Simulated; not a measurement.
Runs of the program on SnSe. It takes space group Fm-3m (No. 225, cubic). Conventional cell: a = 6.020 Å, b = 6.020 Å, c = 6.020 Å, α = 90.00°, β = 90.00°, γ = 90.00°. Sn (site symmetry m-3m) is surrounded by 6 Se at 3.01 Å. Se (site symmetry m-3m) is surrounded by 6 Sn at 3.01 Å. Measurements of this composition are mostly on another form, of space group No. 62.

```csv
task,level,spin,cell,k mesh,cutoff (eV),smearing,points for each segment of the path,gap on the mesh (eV),pressure (GPa),relaxed volume (Å³/atom)
relaxation of cell and atoms,RPBE+D3(BJ),off,relaxed,8 × 8 × 8,420,fermi-dirac 0.05 eV,-,-,0.0,22.29
band structure,LDA,off,as given,8 × 8 × 8,420,fermi-dirac 0.05 eV,14,-,-3.4,-
relaxation of cell and atoms,PBEsol+D4,off,relaxed,8 × 8 × 8,420,fermi-dirac 0.05 eV,-,(b),0.0,25.65
band structure,PBEsol,"SOC, no magnetisation",as given,6 × 6 × 6,420,fermi-dirac 0.05 eV,14,-,(a),-
relaxation of cell and atoms,RPBE,off,relaxed,8 × 8 × 8,420,fermi-dirac 0.05 eV,-,-,0.0,28.74
band structure,r2SCAN,"SOC, no magnetisation",as given,6 × 6 × 6,500,fermi-dirac 0.05 eV,14,0.51,-0.5,-
atomic charges,r2SCAN+D3(BJ),"SOC, no magnetisation",as given,6 × 6 × 6,500,gaussian 0.01 eV,-,0.51,-1.5,-
relaxation of cell and atoms,BLYP,off,relaxed,8 × 8 × 8,420,fermi-dirac 0.05 eV,-,(c),0.0,30.05
```

Alike in all rows: potentials or basis built-in PAW.

Problem. Fill in the values left out.

Solution. (a) -2.3; (b) 0.76; (c) 0.03.

Caveats: the PAW data sets come from PBE, with cores solved anew for the run's functional, which leaves a small shift of forces and pressure; the plane-wave basis is chosen anew once the cell has moved, so the energies of steps on either side of that aren't comparable (some runs); spin-orbit coupling is left out, which moves the levels of the heavy elements (some runs); the volume moved by over 15 % (some runs); the volume moved by -18 % from the deposited cell, more than functionals usually miss (some runs); the k mesh misses the band edges, so the gap on the mesh is wider than the one along the path (some runs); the dispersion damping was fitted for another functional or another form of the correction (some runs).

A k mesh can miss the band edges, and rows without SOC leave out spin-orbit coupling on Se, Sn.

Runs at the PBE level aren't shown here.

Time and hardware: 8 timed runs behind this (inputs of 2 atoms) took 2.8 to 57 s of wall time each (median 5.4 s), on 2 threads of Arm Neoverse V1 or Arm Neoverse V2. Among them: LDA band structure, 2.8 s; RPBE cell relaxation, 4.1 s; BLYP cell relaxation, 4.8 s; RPBE+D3(BJ) cell relaxation, 5.5 s; PBEsol band structure with spin-orbit coupling, 27 s; r2SCAN band structure with spin-orbit coupling, 57 s. Launch command: `dft run input.yaml --threads 2 --pin off --max-ram 5632MiB --backend cpu --events-out ev --progress --plain --runs-dir out`. Each time covers all that its run computed. The hosts were shared with other jobs. The program was a development build.
